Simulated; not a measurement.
## What DFT gives for Ta3Sb

```
Ta Sb
1.0
     5.32212    0.00000    0.00000
     0.00000    5.32212    0.00000
     0.00000    0.00000    5.32212
Ta Sb
6 2
Direct
  0.25000 0.00000 0.50000
  0.50000 0.75000 0.00000
  0.75000 0.00000 0.50000
  0.50000 0.25000 0.00000
  0.00000 0.50000 0.75000
  0.00000 0.50000 0.25000
  0.00000 0.00000 0.00000
  0.50000 0.50000 0.50000
```

Method: PBE, no spin polarisation; PAW, plane waves to 420 eV, 7×7×7 Γ-centred mesh, gaussian occupations (width 0.0647 eV), atoms fixed.

Formation energy: -0.10 eV an atom against the elements' usual phases (free molecules for gases, crystals otherwise, with no correction for O₂ or N₂), so it is bound against them; other compounds may still compete. Relaxing would lower it.
Stress: The pressure is -2.6 GPa (compression positive), so with the atoms held at these fractions the cell would first shrink.
Electronic structure: It is a metal, with about 2.5 states/eV a cell as the mean within 0.25 eV of the Fermi level, mostly Ta d (92 %).
Charges: Bader charges in e: Ta +0.31, Sb -0.93. In the mean Ta gives up most and Sb takes most.

Origin: a database entry at a rescaled volume.

Time and hardware: the run behind this (8 atoms in its input) needed 75 s (wall time) on one thread (processor not recorded). The program was a development build.
